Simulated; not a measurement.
input.yaml

```yaml
crystal:
  lattice:
    - [0.0, 2.4991196901, 2.4991196901]
    - [2.4991196901, 0.0, 2.4991196901]
    - [2.4991196901, 2.4991196901, 0.0]
  atoms:
    - { symbol: Th, position: [0.0, 0.0, 0.0] }
hamiltonian:
  xc: rpbe
  pseudopotentials:
    kind: paw_fr
    paw:
      Th: "pseudopotentials/Th.paw"
basis:
  ecutwfc: 420
  fft_grid_basis: typed
kpoints:
  mp_grid: { grid: [11, 11, 11], shift: [0, 0, 0] }
magnetization:
  noncollinear: true
  spin_orbit: true
scf:
  occupations: { method: fermi_dirac, width: 0.1 }
```

Output

```
Engine: dft, aarch64-unknown-linux-gnu
Pseudopotentials: kind: paw_fr
Pseudopotential: Th, paw_fr, valence charge 12, recommended cutoff 420 eV (normal) 
Functional definition: RPBE
  parameter kappa = 0.804
  parameter beta = 0.06672455060314922
  exchange = rpbe_x(kappa = kappa, mu = beta*pi^2/3)
  correlation = pbe_c(beta = beta)
non-collinear run that drives no moment, with spin-orbit: no starting moment large enough to seed its density (crystal.atoms[].spin), no starting occupations that ask for one, no magnetisation constraint and no magnetic field, so the semilocal B_xc is pinned to zero
Crystal: 1 atoms, lattice volume = 31.217 Å³
Basis set: ecut = 420 eV, 609 PW (Γ)
Bands: 20, of which v1, the nominal top of the filled ones, is band 12 counted from 1 (11 counted from 0)
Symmetry: 48 space group operations + 48 with time reversal
Magnetic group: BNS 225.117 (UNI 1619), of the structure as read, at distance tolerance 3.1e-5 Å
k-points: 56 of 1331
Projection manifold: j_resolved (fully-relativistic pseudo-atomic orbitals)
Non-local potential: Th, projectors of the file, l = 0: 3, l = 1: 4, l = 2: 4, l = 3: 6
PAW form: soft (Blöchl's): semilocal exchange-correlation on the pseudo side does not see the compensation charge
PAW frozen core: Th, regenerated for the run's functional, and the local potential with it (the file was generated under x = pbe(κ = 0.804, μ = 0.2195149727645171), c = pbe(β = 0.06672455060314922))
PAW one-centre angular grid: Th, 590 points (default); XC on 64 Gauss nodes
Initial density: superposition of atomic densities (chi_scale 0.1, normalization cell)
Initial wavefunctions: pseudopotential atomic-orbital guess
Functional: x = rpbe, c = pbe(β = 0.06672455060314922)
SCF iter   1: F=—  HF=-13325.162522 eV  |F-HF|=—  |Δ(HF+E_count)|=         —  Δρ=3.04e-2  dr2=4.34e-1  dr2_m=0.00e0 (ungated)  ethr=3.10e-3  |M|=0.00e0 ∫|m|=0.00e0 μB  |m|>n=0.0e0 m-floor=0.0e0 τ_xc=0.0e0  β_m=0.30  ⟨swp⟩=4.2  Hψ=3042  notcnv=0
SCF iter   2: F=—  HF=-13325.084167 eV  |F-HF|=—  |Δ(HF+E_count)|=   7.84e-2  Δρ=2.28e-2  dr2=2.47e-1  dr2_m=0.00e0 (ungated)  ethr=3.10e-3  |M|=0.00e0 ∫|m|=0.00e0 μB  |m|>n=0.0e0 m-floor=0.0e0 τ_xc=0.0e0  β_m=0.65  ⟨swp⟩=2.0  Hψ=973  notcnv=0
SCF iter   3: F=—  HF=-13324.978122 eV  |F-HF|=—  |Δ(HF+E_count)|=   1.06e-1  Δρ=2.87e-3  dr2=2.14e-3  dr2_m=0.00e0 (ungated)  ethr=2.06e-3  |M|=0.00e0 ∫|m|=0.00e0 μB  |m|>n=0.0e0 m-floor=0.0e0 τ_xc=0.0e0  β_m=0.82  ⟨swp⟩=3.2  Hψ=1256  notcnv=0
SCF iter   4: F=—  HF=-13324.979034 eV  |F-HF|=—  |Δ(HF+E_count)|=   9.12e-4  Δρ=6.63e-4  dr2=2.16e-4  dr2_m=0.00e0 (ungated)  ethr=1.78e-5  |M|=0.00e0 ∫|m|=0.00e0 μB  |m|>n=0.0e0 m-floor=0.0e0 τ_xc=0.0e0  β_m=0.83  ⟨swp⟩=2.0  Hψ=1132  notcnv=0
SCF iter   5: F=—  HF=-13324.978951 eV  |F-HF|=—  |Δ(HF+E_count)|=   8.30e-5  Δρ=4.89e-5  dr2=7.91e-7  dr2_m=0.00e0 (ungated)  ethr=1.80e-6  |M|=0.00e0 ∫|m|=0.00e0 μB  |m|>n=0.0e0 m-floor=0.0e0 τ_xc=0.0e0  β_m=0.88  ⟨swp⟩=2.4  Hψ=889  notcnv=0
SCF iter   6: F=—  HF=-13324.978951 eV  |F-HF|=—  |Δ(HF+E_count)|=   1.39e-7  Δρ=9.23e-6  dr2=3.98e-8  dr2_m=0.00e0 (ungated)  ethr=8.33e-10  |M|=0.00e0 ∫|m|=0.00e0 μB  |m|>n=0.0e0 m-floor=0.0e0 τ_xc=0.0e0  β_m=0.86  ⟨swp⟩=3.0  Hψ=1407  notcnv=0
SCF iter   7: F=-13324.978951 eV  HF=-13324.978951 eV  |F-HF|=5.64e-11  |Δ(HF+E_count)|=   1.31e-8  Δρ=5.96e-7  dr2=1.21e-10  dr2_m=0.00e0 (ungated)  ethr=3.31e-10  |M|=0.00e0 ∫|m|=0.00e0 μB  |m|>n=0.0e0 m-floor=0.0e0 τ_xc=0.0e0  ⟨swp⟩=1.0  Hψ=1665  notcnv=0
SCF 1 converged in 7 iterations: F = -13324.978951 eV  dr2 = 1.21e-10
SCF converged after 7 iterations
Magnetization: |M| = 0.0000 μB,  M = (+0.0000, +0.0000, +0.0000) μB
Absolute magnetization: 0.0000 μB (∫|m|)
  site 0: m = (+0.0000, +0.0000, +0.0000) μB, |m| = 0.0000 μB  (R = 1.46 Å)
Free energy (F): -13324.978951 eV
Harris-Foulkes:  -13324.978951 eV  (|F-HF|=5.64e-11)
Internal energy: -13324.938045 eV  (E = F + TS)
E sigma→0 (E₀):  -13324.958498 eV
Entropy (-TS):   -0.040906 eV (-40.906 meV/atom)
Fermi energy:    16.289762 eV
--- Per-component energies (eV) ---
  E_band       = 4.144956
  E_kinetic    = 228.504492
  E_local      = -308.800084  (includes V_loc(G=0)·N_el)
  E_nonlocal   = 155.895677
  E_hartree    = 76.355581
  E_xc         = -390.357142
  E_vxc        = -177.649020  (∫ρ·V_xc dr)
  E_paw        = -12135.473445  (= ΣΔE_a)
  E_vpaw       = -46.517437  (= ΣTr[D̂ρ^β])
  E_aug_tail   = -0.000000  (compensation charges beyond the density's cutoff)
  E_ewald      = -951.028473
  E_core_change = -0.034649  (= ΣΔE_core)
  E_smearing   = -0.040906  (= −TS)
  E_closure    = -0.000000  (closes the sum)
  Σ components = -13324.978951   (vs F -13324.978951, Δ=0.00e0)
```

Timing: the run behind this took 2.9 s of wall time on 4 threads (processor not recorded). The program was a development build.
